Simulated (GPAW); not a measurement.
TaRu in GPAW: the effect of target pressure

Crystal: TaRu.

```xyz
2
Lattice="3.0530 0.0000 0.0000 0.0000 3.0530 0.0000 0.0000 0.0000 3.3890" Properties=species:S:1:pos:R:3 pbc="T T T"
Ta    1.5265    1.5265    1.6945
Ru    0.0000    0.0000    0.0000
```

Alike in all runs:

```yaml
Program: GPAW 26.7.0
Task: relaxation of cell and atoms
Functional: PBEsol
Potentials_or_basis: PAW data sets generated in the run's folder for this functional
Cutoff: 600 eV
Basis: pw
k_mesh: 6 × 6 × 6
Occupations: fermi-dirac, width 0.05 eV
Spin: no spin polarisation
```

Each run relaxes the cell or the atoms first.

| target pressure | target pressure | relaxed volume (Å³/atom) |
| --- | --- | --- |
| 0 GPa | - | 15.48 |
| 2 GPa | 2 GPa | 15.38 |
| 5 GPa | 5 GPa | 15.21 |
| 10 GPa | 10 GPa | 14.96 |
| 20 GPa | 20 GPa | ? |
| 30 GPa | 30 GPa | 14.14 |

Q: What does the run with target pressure 20 GPa give?

A: Relaxed volume 14.52 Å³/atom.

Worked out: In Murnaghan's law V^(-B') rises as a straight line in P. The other rows fit best with B' = 4.5, V0 = 15.49 Å³/atom and B0 = 267 GPa, which gives 14.52 Å³/atom at 20 GPa, against the run's 14.52.

Caveats: the real-space grid changes only in steps as the cell moves.

Cost: 6 timed runs behind this (PBEsol cell relaxation; inputs of 2 atoms) took 46 to 58 s of wall time each (median 53 s), on one thread of Intel Xeon 6975P-C (Granite Rapids). The hosts were shared with other jobs.
